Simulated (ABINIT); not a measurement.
# HfPbO3 (Pm-3m) in ABINIT: equation of state

Aim: energy against volume of HfPbO3 in PBEsol, for its equilibrium volume and stiffness.

Program: ABINIT 10.8.3 (patched build). These are calculated values, not measurements. Logs are shortened: lines on timing, memory, paths and dates and some standing lists are left out, and cuts for length are marked. The log counts tension as positive stress, the text compression.

## Step 1: Starting point

The structure is cubic, space group Pm-3m (No. 221). The conventional cell has a = 4.155 Å, b = 4.155 Å, c = 4.155 Å, α = 90.00°, β = 90.00°, γ = 90.00°. Around Pb (site symmetry m-3m) lie 12 O at 2.94 Å. Around Hf (site symmetry m-3m) lie 6 O at 2.08 Å. Around O (site symmetry 4/mmm) lie 2 Hf at 2.08 Å.

The cell comes from a database or a generator and needn't be the stable form of this composition.

## Step 2: Equation of state, PBEsol

run.abi reads:

```
ndtset 7
getwfk -1
scalecart1 3*0.9795861087
scalecart2 3*0.9864848297
scalecart3 3*0.9932883884
scalecart4 3*1.0000000000
scalecart5 3*1.0066227096
scalecart6 3*1.0131594038
scalecart7 3*1.0196128224

pp_dirpath "./"
pseudos "Pb.upf, Hf.upf, O.upf"

acell 4.155481 4.155481 4.155481 Angstrom
rprim
     1.0000000000     0.0000000000     0.0000000000
     0.0000000000     1.0000000000     0.0000000000
     0.0000000000     0.0000000000     1.0000000000
ntypat 3
znucl 82 72 8
natom 5
typat 1 2 3 3 3
xred
     0.0000000000     0.0000000000     0.0000000000
     0.5000000000     0.5000000000     0.5000000000
     0.5000000000     0.5000000000     0.0000000000
     0.5000000000     0.0000000000     0.5000000000
     0.0000000000     0.5000000000     0.5000000000

ecut 1142.878222 eV

kptopt 1
ngkpt 7 7 7
nshiftk 1
shiftk 0.0 0.0 0.0

ixc -116133

nband 27
occopt 3
tsmear 0.00183747

nstep 100
tolvrs 1.0e-10

iomode 3
prtwf 1
prtden 0
prteig 0
prtebands 0
enunit 2
```

Potentials or basis: PseudoDojo NC SR PBEsol v0.4.1 standard.

Run with:

```
$ abinit run.abi > log 2>&1
```

run.abo:

```text
.Version 10.8.3 of ABINIT
 DATASET    1 : space group Pm -3 m (#221); Bravais cP (primitive cubic)
================================================================================
 Values of the parameters that define the memory need for DATASET  1.
     intxc =       0    ionmov =       0      iscf =       7    lmnmax =       8
     lnmax =       8     mgfft =      48  mpssoang =       4    mqgrid =    3001
     natom =       5  nloc_mem =       1    nspden =       1   nspinor =       1
    nsppol =       1      nsym =      48    n1xccc =    2501    ntypat =       3
    occopt =       3   xclevel =       2
       mpw =        5936          nfft =      110592          nkpt =          20
================================================================================
================================================================================
[... 61 lines left out ...]
 DATASET    7 : space group Pm -3 m (#221); Bravais cP (primitive cubic)
================================================================================
 Values of the parameters that define the memory need for DATASET  7.
     intxc =       0    ionmov =       0      iscf =       7    lmnmax =       8
     lnmax =       8     mgfft =      48  mpssoang =       4    mqgrid =    3001
     natom =       5  nloc_mem =       1    nspden =       1   nspinor =       1
    nsppol =       1      nsym =      48    n1xccc =    2501    ntypat =       3
    occopt =       3   xclevel =       2
       mpw =        6724          nfft =      110592          nkpt =          20
================================================================================
================================================================================

--------------------------------------------------------------------------------
------------- Echo of variables that govern the present computation ------------
--------------------------------------------------------------------------------
 -outvars: echo values of preprocessed input variables --------
            acell      7.8527210114E+00  7.8527210114E+00  7.8527210114E+00 Bohr
              amu      2.07200000E+02  1.78490000E+02  1.59994000E+01
             ecut      4.20000000E+01 Hartree
           enunit           2
           getwfk          -1
              ixc     -116133
           jdtset        1    2    3    4    5    6    7
         kptrlatt        7    0    0      0    7    0      0    0    7
          kptrlen1     5.38469149E+01
          kptrlen2     5.42261310E+01
          kptrlen3     5.46001162E+01
          kptrlen4     5.49690471E+01
          kptrlen5     5.53330911E+01
          kptrlen6     5.56924070E+01
          kptrlen7     5.60471452E+01
            natom           5
            nband          27
           ndtset           7
            ngfft          48      48      48
             nkpt          20
            nstep         100
             nsym          48
           ntypat           3
           occopt           3
           prtden           0
        prtebands           0
           prteig           0
            rprim1     9.7958610870E-01  0.0000000000E+00  0.0000000000E+00
                       0.0000000000E+00  9.7958610870E-01  0.0000000000E+00
                       0.0000000000E+00  0.0000000000E+00  9.7958610870E-01
            rprim2     9.8648482970E-01  0.0000000000E+00  0.0000000000E+00
                       0.0000000000E+00  9.8648482970E-01  0.0000000000E+00
                       0.0000000000E+00  0.0000000000E+00  9.8648482970E-01
            rprim3     9.9328838840E-01  0.0000000000E+00  0.0000000000E+00
                       0.0000000000E+00  9.9328838840E-01  0.0000000000E+00
                       0.0000000000E+00  0.0000000000E+00  9.9328838840E-01
            rprim4     1.0000000000E+00  0.0000000000E+00  0.0000000000E+00
                       0.0000000000E+00  1.0000000000E+00  0.0000000000E+00
                       0.0000000000E+00  0.0000000000E+00  1.0000000000E+00
            rprim5     1.0066227096E+00  0.0000000000E+00  0.0000000000E+00
                       0.0000000000E+00  1.0066227096E+00  0.0000000000E+00
                       0.0000000000E+00  0.0000000000E+00  1.0066227096E+00
            rprim6     1.0131594038E+00  0.0000000000E+00  0.0000000000E+00
                       0.0000000000E+00  1.0131594038E+00  0.0000000000E+00
                       0.0000000000E+00  0.0000000000E+00  1.0131594038E+00
            rprim7     1.0196128224E+00  0.0000000000E+00  0.0000000000E+00
                       0.0000000000E+00  1.0196128224E+00  0.0000000000E+00
                       0.0000000000E+00  0.0000000000E+00  1.0196128224E+00
          spgroup         221
           tolvrs      1.00000000E-10
           tsmear      1.83747000E-03 Hartree
            typat      1  2  3  3  3
           xangst1     0.0000000000E+00  0.0000000000E+00  0.0000000000E+00
                       2.0353257313E+00  2.0353257313E+00  2.0353257313E+00
                       2.0353257313E+00  2.0353257313E+00  0.0000000000E+00
                       2.0353257313E+00  0.0000000000E+00  2.0353257313E+00
                       0.0000000000E+00  2.0353257313E+00  2.0353257313E+00
           xangst2     0.0000000000E+00  0.0000000000E+00  0.0000000000E+00
                       2.0496594833E+00  2.0496594833E+00  2.0496594833E+00
                       2.0496594833E+00  2.0496594833E+00  0.0000000000E+00
                       2.0496594833E+00  0.0000000000E+00  2.0496594833E+00
                       0.0000000000E+00  2.0496594833E+00  2.0496594833E+00
           xangst3     0.0000000000E+00  0.0000000000E+00  0.0000000000E+00
                       2.0637955128E+00  2.0637955128E+00  2.0637955128E+00
                       2.0637955128E+00  2.0637955128E+00  0.0000000000E+00
                       2.0637955128E+00  0.0000000000E+00  2.0637955128E+00
                       0.0000000000E+00  2.0637955128E+00  2.0637955128E+00
           xangst4     0.0000000000E+00  0.0000000000E+00  0.0000000000E+00
                       2.0777405000E+00  2.0777405000E+00  2.0777405000E+00
[... 38 lines left out ...]
            xcart5     0.0000000000E+00  0.0000000000E+00  0.0000000000E+00
                       3.9523636511E+00  3.9523636511E+00  3.9523636511E+00
                       3.9523636511E+00  3.9523636511E+00  0.0000000000E+00
                       3.9523636511E+00  0.0000000000E+00  3.9523636511E+00
                       0.0000000000E+00  3.9523636511E+00  3.9523636511E+00
            xcart6     0.0000000000E+00  0.0000000000E+00  0.0000000000E+00
                       3.9780290691E+00  3.9780290691E+00  3.9780290691E+00
                       3.9780290691E+00  3.9780290691E+00  0.0000000000E+00
                       3.9780290691E+00  0.0000000000E+00  3.9780290691E+00
                       0.0000000000E+00  3.9780290691E+00  3.9780290691E+00
            xcart7     0.0000000000E+00  0.0000000000E+00  0.0000000000E+00
                       4.0033675170E+00  4.0033675170E+00  4.0033675170E+00
                       4.0033675170E+00  4.0033675170E+00  0.0000000000E+00
                       4.0033675170E+00  0.0000000000E+00  4.0033675170E+00
                       0.0000000000E+00  4.0033675170E+00  4.0033675170E+00
             xred      0.0000000000E+00  0.0000000000E+00  0.0000000000E+00
                       5.0000000000E-01  5.0000000000E-01  5.0000000000E-01
                       5.0000000000E-01  5.0000000000E-01  0.0000000000E+00
                       5.0000000000E-01  0.0000000000E+00  5.0000000000E-01
                       0.0000000000E+00  5.0000000000E-01  5.0000000000E-01
            znucl       82.00000   72.00000    8.00000

================================================================================

 chkinp: Checking input parameters for consistency, jdtset=   1.

 chkinp: Checking input parameters for consistency, jdtset=   2.
[... 29 lines left out ...]
 getcut: wavevector=  0.0000  0.0000  0.0000  ngfft=  48  48  48
         ecut(hartree)=     42.000   => boxcut(ratio)=   2.13889

--- Pseudopotential description ------------------------------------------------
- pspini: atom type   1  psp file is ./Pb.upf
12 -116133 2 -1 1678                          pspcod,pspxc,lmax,lloc,mmax
     nproj     2     2     2     0

- pspini: atom type   2  psp file is ./Hf.upf
12 -116133 3 -1 1656                          pspcod,pspxc,lmax,lloc,mmax
     nproj     2     2     2     2

- pspini: atom type   3  psp file is ./O.upf
12 -116133 2 -1 936                           pspcod,pspxc,lmax,lloc,mmax
     nproj     2     2     1     0

   3.74021381E+03                                ecore*ucvol(ha*bohr**3)
--------------------------------------------------------------------------------

================================================================================

--- !BeginCycle
iteration_state: {dtset: 1, }
solver: {iscf: 7, nstep: 100, nline: 4, wfoptalg: 0, }
tolerances: {tolvrs: 1.00E-10, }
...
[... 1273 lines left out ...]
-Cartesian components of stress tensor (GPa)         [Pressure= -1.3649E+01 GPa]
- sigma(1 1)=  1.36487848E+01  sigma(3 2)=  0.00000000E+00
- sigma(2 2)=  1.36487848E+01  sigma(3 1)=  0.00000000E+00
- sigma(3 3)=  1.36487848E+01  sigma(2 1)=  0.00000000E+00

== END DATASET(S) ==============================================================
================================================================================

 -outvars: echo values of variables after computation  --------
            acell      7.8527210114E+00  7.8527210114E+00  7.8527210114E+00 Bohr
           etotal1    -1.7633204964E+02
           etotal2    -1.7633304067E+02
           etotal3    -1.7633277092E+02
           etotal4    -1.7633137406E+02
           etotal5    -1.7632896924E+02
           etotal6    -1.7632566393E+02
           etotal7    -1.7632155456E+02
            fcart1    -0.0000000000E+00 -0.0000000000E+00 -0.0000000000E+00
                      -0.0000000000E+00 -0.0000000000E+00 -0.0000000000E+00
                      -0.0000000000E+00 -0.0000000000E+00 -0.0000000000E+00
                      -0.0000000000E+00 -0.0000000000E+00 -0.0000000000E+00
                      -0.0000000000E+00 -0.0000000000E+00 -0.0000000000E+00
            fcart2    -0.0000000000E+00 -0.0000000000E+00 -0.0000000000E+00
                      -0.0000000000E+00 -0.0000000000E+00 -0.0000000000E+00
                      -0.0000000000E+00 -0.0000000000E+00 -0.0000000000E+00
                      -0.0000000000E+00 -0.0000000000E+00 -0.0000000000E+00
                      -0.0000000000E+00 -0.0000000000E+00 -0.0000000000E+00
[... 80 lines left out ...]
           xangst5     0.0000000000E+00  0.0000000000E+00  0.0000000000E+00
                       2.0915007720E+00  2.0915007720E+00  2.0915007720E+00
                       2.0915007720E+00  2.0915007720E+00  0.0000000000E+00
                       2.0915007720E+00  0.0000000000E+00  2.0915007720E+00
                       0.0000000000E+00  2.0915007720E+00  2.0915007720E+00
           xangst6     0.0000000000E+00  0.0000000000E+00  0.0000000000E+00
                       2.1050823262E+00  2.1050823262E+00  2.1050823262E+00
                       2.1050823262E+00  2.1050823262E+00  0.0000000000E+00
                       2.1050823262E+00  0.0000000000E+00  2.1050823262E+00
                       0.0000000000E+00  2.1050823262E+00  2.1050823262E+00
           xangst7     0.0000000000E+00  0.0000000000E+00  0.0000000000E+00
                       2.1184908554E+00  2.1184908554E+00  2.1184908554E+00
                       2.1184908554E+00  2.1184908554E+00  0.0000000000E+00
                       2.1184908554E+00  0.0000000000E+00  2.1184908554E+00
                       0.0000000000E+00  2.1184908554E+00  2.1184908554E+00
             xred      0.0000000000E+00  0.0000000000E+00  0.0000000000E+00
                       5.0000000000E-01  5.0000000000E-01  5.0000000000E-01
                       5.0000000000E-01  5.0000000000E-01  0.0000000000E+00
                       5.0000000000E-01  0.0000000000E+00  5.0000000000E-01
                       0.0000000000E+00  5.0000000000E-01  5.0000000000E-01
 Calculation completed.
```

It took 15 min on 1 thread of Arm Neoverse V2, shared host; peak memory 0.17 GiB.

What came out:

```yaml
Equilibrium_volume: 13.86 Å³/atom
Bulk_modulus: 179 GPa
Pressure_derivative_of_the_bulk_modulus: 4.4
```

Energy against volume, from the lowest point:
| volume (Å³/atom) | energy (meV/atom) |
| --- | --- |
| 13.490 | 5.39 |
| 13.777 | 0.00 |
| 14.064 | 1.47 |
| 14.351 | 9.07 |
| 14.638 | 22.16 |
| 14.925 | 40.15 |
| 15.212 | 62.51 |

Caveat: pressures at fixed basis lie under the slope of the energies.
